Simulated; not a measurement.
input.yaml for SnSb

```yaml
crystal:
  lattice:
    - [2.153413929, 1.2432741116, 3.5737475825]
    - [-2.153413929, 1.2432741116, 3.5737475825]
    - [0.0, -2.4865482231, 3.5737475825]
  atoms:
    - { symbol: Sn, position: [0.0, 0.0, 0.0] }
    - { symbol: Sb, position: [0.5, 0.5, 0.5] }
basis:
  ecutrho_ratio: 4
  xc_grid: 3
kpoints:
  mp_grid: { grid: [3, 3, 3] }
hamiltonian:
  xc: pbe
  dispersion: none
scf:
  occupations: { method: tetrahedron }
output:
  forces: true
  stress: true
  eigenvalues: true
```

Command:

```bash
dft run input.yaml --threads 1 --pin off --max-ram 1331MiB --backend cpu --events-out ev --progress --plain --runs-dir out
```

Output, shortened (HF is the Harris–Foulkes energy, dr2 the density residual in eV):

```text
Warning: output.forces, output.stress, relax.cell or npt_langevin: where a Kohn–Sham band that disperses or a degenerate level is filled in part under the method tetrahedron, the forces or the stress that this run publishes need not agree with its energy (scf.occupations.method in the input reference, under Limitations); prefer a smearing scheme for the forces or the stress
band count auto-derived: 20 (N_el = 29.0; filled up to band 15; 19 by the electrons, moments and atoms)
Pseudopotential: Sn, paw, valence charge 14, recommended cutoff 420 eV (normal)
Pseudopotential: Sb, paw, valence charge 15, recommended cutoff 420 eV (normal)
Crystal: 2 atoms, lattice volume = 57.408 Å³
Basis set: ecut = 420 eV, 1115 PW (Γ), exchange–correlation on 90×90×90 points (27 copies of the dense FFT grid, shifted against one another)
Bands: 20, of which v1, the nominal top of the filled ones, is band 15 counted from 1 (14 counted from 0)
Symmetry: 12 space group operations
Space group: R-3m (ITA 166), of the structure as read, at distance tolerance 3.9e-5 Å
k-points: 6 of 27
Initial density: superposition of atomic densities, corrected by the library's trained network
SCF iter   1: HF=-12508.782219 eV  Δρ=2.35e-3  dr2=4.06e-3
SCF iter   2: HF=-12508.782626 eV  Δρ=1.32e-3  dr2=1.33e-3
SCF iter   3: HF=-12508.784809 eV  Δρ=5.83e-4  dr2=1.92e-4
SCF iter   4: HF=-12508.784926 eV  Δρ=2.47e-4  dr2=4.44e-5
SCF iter   5: HF=-12508.784781 eV  Δρ=8.67e-5  dr2=4.48e-6
SCF iter   6: HF=-12508.784640 eV  Δρ=1.48e-5  dr2=1.33e-7
SCF iter   7: F=-12508.784607 eV  HF=-12508.784607 eV  Δρ=2.80e-6  dr2=3.72e-9
SCF 1 converged in 7 iterations: F = -12508.784607 eV  dr2 = 3.72e-9
SCF converged after 7 iterations
Stability not checked: this state was not tested for a lower state beside it, because cold or Methfessel-Paxton smearing, or corrected tetrahedra, fill the levels in a way that the test cannot read (fill_not_monotonic; see scf.lower_state_search)
Free energy (F): -12508.784607 eV
E sigma→0 (E₀):  -12508.784607 eV
Entropy (-TS):   -0.027592 eV (-13.796 meV/atom)
Fermi energy:    9.449499 eV
--- Forces (eV/Å), atoms counted from 1 ---
  atom   1  Sn     0.00000000     0.00000000     0.00000000
  atom   2  Sb    -0.00000000     0.00000000     0.00000000
--- Stress (GPa, compression-positive) ---
        0.745000       0.000000      -0.000000
        0.000000       0.745000       0.000000
       -0.000000       0.000000       1.699730
  P = ⅓ Tr σ = 1.0632 GPa (10.632 kbar)
```

The run took 1.6 s on 1 thread of Arm Neoverse N1, with other jobs on the host, peak memory 0.3 GiB.

The inputs are trials, many of them unsound on purpose. Their numbers show the effect of the settings and aren't properties of the material.